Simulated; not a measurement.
**WN2: the effect of functional**

The system is WN2.

```xyz
3
Lattice="1.4155 0.8172 5.3551 -1.4155 0.8172 5.3551 0.0000 -1.6345 5.3551" Properties=species:S:1:pos:R:3 pbc="T T T"
W     0.0000    0.0000    0.0000
N     0.0000    0.0000   13.2217
N     0.0000    0.0000    2.8435
```

The cell isn't the ideal one: volume scaled by 0.94.

Alike in all runs:

```yaml
Program: an electronic-structure code
Task: single point
Potentials_or_basis: built-in PAW
Cutoff: "420 eV (not typed: the program's choice for these potentials)"
k_mesh: 11 × 11 × 11
Occupations: fermi-dirac, width 0.05 eV
Spin: no spin polarisation
```

Q: One run gave: pressure -22.2 GPa; largest force 0.41 eV/Å. Which functional did it use?
A. PBEsol
B. LDA
C. PBE

A: B.

| functional | pressure (GPa) | largest force (eV/Å) |
| --- | --- | --- |
| LDA | -22.2 | 0.41 |
| PBE | -11.8 | 0.61 |
| PBEsol | -18.1 | 0.51 |

Caveats: the PAW data sets come from PBE, with cores solved anew for the run's functional, which leaves a small shift of forces and pressure (some runs).

Wall-clock times with 3 atoms in the input: PBE single point, 3.4 s; LDA single point, 3.6 s; PBEsol single point, 3.9 s. They ran on one thread of Intel Xeon at 2.3 GHz. Each time covers all that its run computed. The hosts were shared, so the times are rough. The program was a development build.
